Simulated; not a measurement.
Write the native input for the program that does the following.

* Task: electron localisation function
* Functional: LDA
* Potentials or basis: JTH PAW
* Cutoff: 1800 eV (not typed: the program's choice for these potentials)
* k mesh: 7 × 7 × 7
* Occupations: methfessel-paxton, width 0.1 eV
* Spin: no spin polarisation
* Hubbard terms: Ru d U = 3 eV
* Hubbard projectors: ortho-atomic (the default)
* Double counting: fll (the default)

SiRu:

```
Ru Si
1.0
     2.91612    0.00000    0.00000
     0.00000    2.91612    0.00000
     0.00000    0.00000    2.91612
Ru Si
1 1
Direct
  0.99700 0.99651 0.02614
  0.50702 0.44986 0.49684
```

The cell comes from a database or a generator and needn't be the stable form of this composition.

The cell isn't the ideal one: atoms moved at random, drawn with an rms of 0.15 Å.

The input as run:

input.yaml

```yaml
crystal:
  lattice:
    - [2.91612407, 0.0, 0.0]
    - [0.0, 2.91612407, 0.0]
    - [0.0, 0.0, 2.91612407]
  atoms:
    - { symbol: Ru, position: [-0.003005, -0.003489, 0.026142] }
    - { symbol: Si, position: [0.507019, 0.449862, 0.496842] }
hamiltonian:
  xc: lda
  pseudopotentials: { kind: paw, source: jth, xc_functional: pbe }
  hubbard: { sites: [{ species: Ru, l: d, u_eff: 3.0 }] }
kpoints:
  mp_grid: { grid: [7, 7, 7] }
scf:
  occupations: { method: methfessel_paxton, width: 0.1 }
output:
  forces: true
  stress: true
  eigenvalues: true
  write_density: true
  write_potential: true
  elf: true
  volumetric_format: npy
```

Potentials or basis: JTH PAW.

Run with:

```bash
$ dft run input.yaml --threads 1 --pin off --max-ram 2560MiB --backend cpu --events-out ev --progress --plain --runs-dir out
```

It gave:

The pressure is -5.9 GPa and the largest force is 0.648 eV/Å. The band gap on the k mesh is none (metal or under the smearing width).

Caveat: U without spin polarisation on a metal has little footing; the U is typed as a test and isn't derived for this compound.

Run time: 73 s on 1 thread of Arm Neoverse V2, on a shared host, peak memory 0.98 GiB.
